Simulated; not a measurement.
Input of a run:

File input.yaml:

```yaml
crystal:
  lattice:
    - [1.705, 0.984382209, 8.5312]
    - [-1.705, 0.984382209, 8.5312]
    - [0.0, -1.9687644179, 8.5312]
  atoms:
    - { symbol: Zr, position: [0.8724, 0.8724, 0.8724] }
    - { symbol: Zr, position: [0.1276, 0.1276, 0.1276] }
    - { symbol: Cl, position: [0.6292, 0.6292, 0.6292] }
    - { symbol: Cl, position: [0.3708, 0.3708, 0.3708] }
hamiltonian:
  xc: pbe
  pseudopotentials: { kind: paw }
kpoints:
  mp_grid: { grid: [7, 7, 7] }
scf:
  occupations: { method: fermi_dirac, width: 0.05 }
output:
  forces: true
  stress: true
  eigenvalues: true
```

Potentials or basis: built-in PAW.

Command:

```sh
$ dft run input.yaml --threads 2 --pin off --max-ram 5632MiB --backend cpu --events-out ev --progress --plain --runs-dir out
```

Q: Predict the pressure.

A: 4.2 GPa.

Q: Predict the largest force.

A: 6.572 eV/Å.

Q: Estimate the band gap on the k mesh.

A: None (metal or under the smearing width).

Forces in eV/Å, atoms in the order of the input:
```
Zr   0.000  0.000  6.572
Zr   0.000  0.000 -6.572
Cl   0.000  0.000 -4.371
Cl   0.000  0.000  4.371
```

Caveat: forces of over 1 eV/Å show positions far from the minimum, so gaps and moduli don't describe the material at rest.

The PBE single point behind this (4 atoms in its input) took 2.6 s on 2 threads of Arm Neoverse V1, with a peak memory of 0.38 GiB. The host was shared with other jobs. The program was a development build.
